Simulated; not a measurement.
Input for the program (plane-wave DFT, PAW):

```yaml
crystal:
  lattice:
    - [-3.1799340371, 3.1799340371, 2.4826443737]
    - [3.1799340371, -3.1799340371, 2.4826443737]
    - [3.1799340371, 3.1799340371, -2.4826443737]
  atoms:
    - { symbol: Ta, position: [0.1591786661, 0.6591786661, 0.8183573322] }
    - { symbol: Ta, position: [0.6591786661, 0.8408213339, 0.5] }
    - { symbol: Ta, position: [0.8408213339, 0.3408213339, 0.1816426678] }
    - { symbol: Ta, position: [0.3408213339, 0.1591786661, 0.5] }
    - { symbol: Ni, position: [0.75, 0.75, 0.0] }
    - { symbol: Ni, position: [0.25, 0.25, 0.0] }
basis:
  ecutwfc: 420
kpoints:
  mp_grid: { grid: [10, 10, 10] }
hamiltonian:
  xc: pbesol
scf:
  occupations: { method: gaussian, width: 0.1 }
output:
  forces: true
  stress: true
  eigenvalues: true
relax:
  adjacent_minimum: "off"
  f_tol: 0.01
  max_steps: 30
  cell: { stress_tol: 0.1, fix: [volume] }
```

Run as
```bash
dft run input.yaml --threads 1 --pin off --max-ram 2560MiB --backend cpu --events-out ev --progress --plain --runs-dir out
```

Computed with DFT PBEsol, scalar-relativistic, plane waves, PAW.

Part of what the program printed, abridged:

```
Pseudopotentials: kind: paw
Pseudopotential: Ta, paw, valence charge 13, recommended cutoff 420 eV (normal)
Pseudopotential: Ni, paw, valence charge 18, recommended cutoff 420 eV (normal)
Functional definition: PBEsol
Crystal: 6 atoms, lattice volume = 100.418 Å³
Basis set: ecut = 420 eV, 1985 PW (Γ), exchange–correlation on 72×72×72 points (8 copies of the dense FFT grid, shifted against one another)
Bands: 53, of which v1, the nominal top of the filled ones, is band 44 counted from 1 (43 counted from 0)
Symmetry: 16 space group operations
Space group: I4/mcm (ITA 140), of the structure as read, at distance tolerance 4.6e-5 Å
k-points: 102 of 1000
Initial density: superposition of atomic densities (neutral atoms: chi_scale 0, normalization atom), corrected by the library's trained network
Initial wavefunctions: pseudopotential atomic-orbital guess
Functional: x = pbesol(κ = 0.804, μ = 0.12345679), c = pbesol(β = 0.046)
SCF iter   1: F=—  HF=-50836.983064 eV  |F-HF|=—  |Δ(HF+E_count)|=         —  Δρ=3.13e-2  dr2=7.56e-1  ethr=1.77e-3  ⟨swp⟩=4.5  Hψ=17876  notcnv=0
SCF iter   2: F=—  HF=-50836.939553 eV  |F-HF|=—  |Δ(HF+E_count)|=   4.35e-2  Δρ=9.35e-3  dr2=8.66e-2  ethr=8.59e-4  ⟨swp⟩=2.0  Hψ=6810  notcnv=0  defer=239
SCF iter   3: F=—  HF=-50836.933959 eV  |F-HF|=—  |Δ(HF+E_count)|=   5.59e-3  Δρ=2.74e-3  dr2=1.01e-2  ethr=9.84e-5  ⟨swp⟩=1.0  Hψ=5162  notcnv=0  defer=239
SCF iter   4: F=—  HF=-50836.933164 eV  |F-HF|=—  |Δ(HF+E_count)|=   7.95e-4  Δρ=4.07e-4  dr2=1.38e-4  ethr=1.15e-5  ⟨swp⟩=1.3  Hψ=5245  notcnv=0  defer=239
SCF iter   5: F=—  HF=-50836.933151 eV  |F-HF|=—  |Δ(HF+E_count)|=   1.32e-5  Δρ=2.13e-4  dr2=3.75e-5  ethr=1.57e-7  ⟨swp⟩=2.0  Hψ=9355  notcnv=0  defer=239
SCF iter   6: F=—  HF=-50836.933157 eV  |F-HF|=—  |Δ(HF+E_count)|=   6.41e-6  Δρ=1.91e-5  dr2=5.74e-7  ethr=4.26e-8  ⟨swp⟩=1.0  Hψ=5166  notcnv=0  defer=239
SCF iter   7: F=-50836.933157 eV  HF=-50836.933157 eV  |F-HF|=1.01e-8  |Δ(HF+E_count)|=   1.35e-7  Δρ=4.47e-6  dr2=1.54e-8  ethr=1.14e-10  ⟨swp⟩=10.0  Hψ=24156  notcnv=0
SCF 1 converged in 7 iterations: F = -50836.933157 eV  dr2 = 1.54e-8
relax step   1: F+E_penalty+E_count = -50836.93315731 eV  Δ(F+E_penalty+E_count) = +0.000e0 eV  max|allowed force component| = 2.403e-2 eV/Å  Δτ_max = 0.0000 Å  P = -18.295 GPa  Ω = 100.418 Å³  fix = [volume]  reactions: volume -18.295 GPa (7 SCF iters, dr2 threshold 1.00e-7 eV, accepted)
Initial density: handed on by an earlier stage of this run
Initial wavefunctions: those handed on with the density
SCF iter   1: F=—  HF=-50836.932648 eV  |F-HF|=—  |Δ(HF+E_count)|=         —  Δρ=8.55e-4  dr2=1.54e-3  ethr=1.86e-6  ⟨swp⟩=2.0  Hψ=19083  notcnv=0
SCF iter   2: F=—  HF=-50836.932443 eV  |F-HF|=—  |Δ(HF+E_count)|=   2.04e-4  Δρ=5.31e-4  dr2=6.49e-4  ethr=1.75e-6  ⟨swp⟩=1.0  Hψ=5406  notcnv=0
SCF iter   3: F=—  HF=-50836.932305 eV  |F-HF|=—  |Δ(HF+E_count)|=   1.38e-4  Δρ=6.78e-5  dr2=4.36e-6  ethr=7.37e-7  ⟨swp⟩=2.0  Hψ=7364  notcnv=0
SCF iter   4: F=—  HF=-50836.932303 eV  |F-HF|=—  |Δ(HF+E_count)|=   2.66e-6  Δρ=3.08e-5  dr2=9.10e-7  ethr=4.96e-9  ⟨swp⟩=2.0  Hψ=7723  notcnv=0
SCF iter   5: F=—  HF=-50836.932302 eV  |F-HF|=—  |Δ(HF+E_count)|=   1.05e-7  Δρ=1.03e-5  dr2=7.04e-8  ethr=1.03e-9  ⟨swp⟩=2.1  Hψ=6375  notcnv=0
SCF iter   6: F=-50836.932302 eV  HF=-50836.932302 eV  |F-HF|=4.07e-10  |Δ(HF+E_count)|=   7.49e-9  Δρ=1.25e-6  dr2=1.15e-9  ethr=4.10e-11  ⟨swp⟩=4.7  Hψ=19607  notcnv=0
SCF 2 converged in 6 iterations: F = -50836.932302 eV  dr2 = 1.15e-9
relax step   2: F+E_penalty+E_count = -50836.93230245 eV  Δ(F+E_penalty+E_count) = +8.549e-4 eV  max|allowed force component| = 6.232e-2 eV/Å  Δτ_max = 0.0078 Å  P = -18.245 GPa  Ω = 100.418 Å³  energy of the carried Pulay correction = -5.380e-18 eV  fix = [volume]  (6 SCF iters, dr2 threshold 3.61e-8 eV, rejected (line search))
SCF iter   1: F=—  HF=-50836.933485 eV  |F-HF|=—  |Δ(HF+E_count)|=         —  Δρ=6.19e-4  dr2=8.09e-4  ethr=9.63e-7  ⟨swp⟩=2.0  Hψ=19103  notcnv=0
SCF iter   2: F=—  HF=-50836.933378 eV  |F-HF|=—  |Δ(HF+E_count)|=   1.07e-4  Δρ=3.84e-4  dr2=3.39e-4  ethr=9.19e-7  ⟨swp⟩=1.0  Hψ=5406  notcnv=0
SCF iter   3: F=—  HF=-50836.933302 eV  |F-HF|=—  |Δ(HF+E_count)|=   7.57e-5  Δρ=4.91e-5  dr2=2.29e-6  ethr=3.86e-7  ⟨swp⟩=2.0  Hψ=7362  notcnv=0
SCF iter   4: F=—  HF=-50836.933304 eV  |F-HF|=—  |Δ(HF+E_count)|=   1.78e-6  Δρ=2.21e-5  dr2=4.63e-7  ethr=2.60e-9  ⟨swp⟩=2.0  Hψ=7723  notcnv=0
SCF iter   5: F=—  HF=-50836.933304 eV  |F-HF|=—  |Δ(HF+E_count)|=   5.33e-8  Δρ=7.32e-6  dr2=3.54e-8  ethr=5.27e-10  ⟨swp⟩=2.1  Hψ=6472  notcnv=0
SCF iter   6: F=—  HF=-50836.933304 eV  |F-HF|=—  |Δ(HF+E_count)|=   3.83e-9  Δρ=9.01e-7  dr2=5.96e-10  ethr=4.02e-11  ⟨swp⟩=2.2  Hψ=7132  notcnv=0
SCF iter   7: F=-50836.933304 eV  HF=-50836.933304 eV  |F-HF|=5.09e-11  |Δ(HF+E_count)|=  1.02e-10  Δρ=3.15e-7  dr2=8.95e-11  ethr=1.00e-12  ⟨swp⟩=4.6  Hψ=19697  notcnv=0
SCF 3 converged in 7 iterations: F = -50836.933304 eV  dr2 = 8.95e-11
relax step   3: F+E_penalty+E_count = -50836.93330375 eV  Δ(F+E_penalty+E_count) = -1.464e-4 eV  max|allowed force component| = 2.156e-4 eV/Å  Δτ_max = 0.0022 Å  P = -18.283 GPa  Ω = 100.418 Å³  energy of the carried Pulay correction = +2.152e-17 eV  fix = [volume]  reactions: volume -18.283 GPa (7 SCF iters, accepted)
Initial wavefunctions: pseudopotential atomic-orbital guess (no wavefunctions were taken with the density)
SCF iter   1: F=—  HF=-50836.933303 eV  |F-HF|=—  |Δ(HF+E_count)|=         —  Δρ=6.93e-7  dr2=3.01e-10  ethr=2.86e-7  ⟨swp⟩=3.3  Hψ=31401  notcnv=0
SCF iter   2: F=—  HF=-50836.933304 eV  |F-HF|=—  |Δ(HF+E_count)|=   7.61e-7  Δρ=6.88e-7  dr2=3.39e-10  ethr=1.00e-12  ⟨swp⟩=3.8  Hψ=16608  notcnv=0
SCF iter   3: F=-50836.933304 eV  HF=-50836.933304 eV  |F-HF|=1.09e-10  |Δ(HF+E_count)|=  7.28e-12  Δρ=4.05e-7  dr2=1.25e-10  ethr=1.00e-12  ⟨swp⟩=1.0  Hψ=5406  notcnv=0
SCF iter   4: F=-50836.933304 eV  HF=-50836.933304 eV  |F-HF|=7.28e-12  |Δ(HF+E_count)|=  2.18e-11  Δρ=3.49e-8  dr2=7.42e-13  ethr=1.00e-12  ⟨swp⟩=1.0  Hψ=5406  notcnv=0
SCF iter   5: F=-50836.933304 eV  HF=-50836.933304 eV  |F-HF|=2.18e-11  |Δ(HF+E_count)|=  7.28e-12  Δρ=3.84e-8  dr2=9.03e-13  ethr=1.00e-12  ⟨swp⟩=1.0  Hψ=5406  notcnv=0
SCF iter   6: F=-50836.933304 eV  HF=-50836.933304 eV  |F-HF|=2.18e-11  |Δ(HF+E_count)|=    0.00e0  Δρ=1.10e-8  dr2=8.25e-14  ethr=1.00e-12  ⟨swp⟩=1.0  Hψ=5406  notcnv=0
SCF iter   7: F=-50836.933304 eV  HF=-50836.933304 eV  |F-HF|=2.18e-11  |Δ(HF+E_count)|=  2.91e-11  Δρ=7.21e-9  dr2=3.23e-14  ethr=1.00e-12  ⟨swp⟩=1.3  Hψ=11308  notcnv=0
SCF 4 converged in 7 iterations: F = -50836.933304 eV  dr2 = 3.23e-14
SCF converged after 7 iterations
Free energy (F): -50836.933304 eV
Harris-Foulkes:  -50836.933304 eV  (|F-HF|=2.18e-11)
Internal energy: -50836.903509 eV  (E = F + TS)
E sigma→0 (E₀):  -50836.918406 eV
Entropy (-TS):   -0.029795 eV (-4.966 meV/atom)
Fermi energy:    17.233261 eV
--- Per-component energies (eV) ---
  E_band       = -1125.412600
  E_kinetic    = 2012.822745
  E_local      = -11174.029711  (includes V_loc(G=0)·N_el)
  E_nonlocal   = 1323.228505
  E_hartree    = 4613.670381
  E_xc         = -1033.138852
  E_vxc        = -1028.995894  (∫ρ·V_xc dr)
  E_paw        = -36266.841307  (= ΣΔE_a)
  E_vpaw       = -1485.780391  (= ΣTr[D̂ρ^β])
  E_aug_tail   = 0.001404  (compensation charges beyond the density's cutoff)
  E_ewald      = -10313.865836
  E_core_change = 1.249164  (= ΣΔE_core)
  E_smearing   = -0.029795  (= −TS)
--- Forces (eV/Å), atoms counted from 1 ---
  atom   1  Ta    -0.00021585    -0.00021585     0.00000000
  atom   2  Ta     0.00021585    -0.00021585     0.00000000
  atom   3  Ta     0.00021585     0.00021585     0.00000000
  atom   4  Ta    -0.00021585     0.00021585     0.00000000
  atom   5  Ni     0.00000000     0.00000000     0.00000000
  atom   6  Ni     0.00000000     0.00000000     0.00000000
--- Stress (GPa, compression-positive) ---
      -18.282831       0.000000       0.000000
        0.000000     -18.282831       0.000000
        0.000000       0.000000     -18.283369
  P = ⅓ Tr σ = -18.2830 GPa (-182.830 kbar)
--- Band table (eV; the first three rows and the last of 102) ---
  k-point 0: bands = ["-86.0985", "-86.0868", "-50.5425", "-50.5103", "-50.4719", "-50.4719", "-46.7260", "-46.6074", "-46.5900", "-46.5900", "-46.5785", "-46.5785", "-17.1968", "-17.1857", "-17.1170", "-17.1170", "-17.0602", "-17.0602", "-16.9373", "-16.9270", "-16.9262", "-16.6584", "-16.6584", "-16.6549", "8.9942", "13.1008", "13.1188", "13.4748", "13.4748", "14.0972", "14.6747", "14.8386", "14.8587", "15.1761", "15.5302", "15.5302", "15.6291", "15.6291", "15.8875", "16.2546", "16.2546", "16.5194", "16.8461", "16.8461", "17.3101", "17.5214", "18.1411", "18.6501", "18.6737", "18.7622", "18.7622", "20.9675", "21.2116"]
  k-point 1: bands = ["-86.0985", "-86.0868", "-50.5415", "-50.5102", "-50.4732", "-50.4719", "-46.7260", "-46.6074", "-46.5900", "-46.5899", "-46.5785", "-46.5785", "-17.1919", "-17.1885", "-17.1299", "-17.1173", "-17.0592", "-17.0505", "-16.9355", "-16.9287", "-16.9104", "-16.6714", "-16.6587", "-16.6584", "9.0992", "13.0156", "13.1516", "13.5258", "13.5302", "13.9845", "14.6607", "14.6666", "14.8218", "15.1272", "15.4907", "15.6334", "15.6664", "15.6958", "15.8456", "16.2146", "16.2471", "16.5246", "16.7663", "16.8667", "17.3475", "17.4742", "18.2326", "18.6767", "18.7129", "18.7576", "18.7615", "21.0189", "21.1086"]
  k-point 2: bands = ["-86.0985", "-86.0868", "-50.5386", "-50.5095", "-50.4768", "-50.4719", "-46.7259", "-46.6074", "-46.5900", "-46.5896", "-46.5785", "-46.5785", "-17.1999", "-17.1690", "-17.1572", "-17.1180", "-17.0555", "-17.0296", "-16.9455", "-16.9219", "-16.8720", "-16.7070", "-16.6687", "-16.6595", "9.4070", "12.8249", "13.2944", "13.5633", "13.6657", "13.6948", "14.3358", "14.6625", "14.7812", "14.9096", "15.3853", "15.6445", "15.6857", "15.7865", "15.8583", "16.1924", "16.3462", "16.5362", "16.5585", "16.9353", "17.3440", "17.4168", "18.4703", "18.6123", "18.7479", "18.7645", "19.0191", "20.8773", "21.1414"]
  k-point 101: bands = ["-86.0985", "-86.0868", "-50.5033", "-50.5033", "-50.5016", "-50.4903", "-46.7253", "-46.6075", "-46.5889", "-46.5889", "-46.5784", "-46.5784", "-17.3186", "-17.1883", "-17.1247", "-17.0007", "-16.9838", "-16.9838", "-16.9457", "-16.8705", "-16.8044", "-16.8044", "-16.7480", "-16.7480", "12.4155", "12.7437", "12.7437", "13.1232", "13.1553", "14.0588", "14.0588", "14.3801", "14.5102", "14.5168", "14.5981", "14.6392", "15.5014", "15.5014", "15.5042", "15.7837", "16.2100", "16.2100", "16.7679", "17.5173", "17.9823", "17.9823", "18.0122", "18.5393", "19.3635", "19.4298", "19.7797", "19.7797", "21.1153"]
--- Relaxed structure (3 steps of the walk, 2 accepted, 1 SCFs on fresh bases) ---
  F+E_penalty+E_count = -50836.93330351 eV   max|allowed force component| = 2.159e-4 eV/Å   (the final SCF, on the basis selected at the relaxed cell)
  cell:  # Å, volume = 100.4178 Å³
    - [-3.17995315, 3.17995315, 2.48261452]
    - [3.17995315, -3.17995315, 2.48261452]
    - [3.17995315, 3.17995315, -2.48261452]
  atoms:
    - { symbol: Ta, position: [0.15942046, 0.65942046, 0.81884093] }
    - { symbol: Ta, position: [0.65942046, 0.84057953, 0.5] }
    - { symbol: Ta, position: [0.84057953, 0.34057953, 0.18115906] }
    - { symbol: Ta, position: [0.34057953, 0.15942046, 0.5] }
    - { symbol: Ni, position: [0.74999999, 0.74999999, 0.0] }
    - { symbol: Ni, position: [0.24999999, 0.24999999, 0.0] }
```

The relaxation met its thresholds.

The run took 2.4 min on 1 thread of Arm Neoverse V1, with other jobs on the host, peak memory 0.65 GiB.

Spin–orbit coupling is left out, which can shift energies with elements as heavy as these. Spin polarisation was left out, and a magnetic state may lie lower.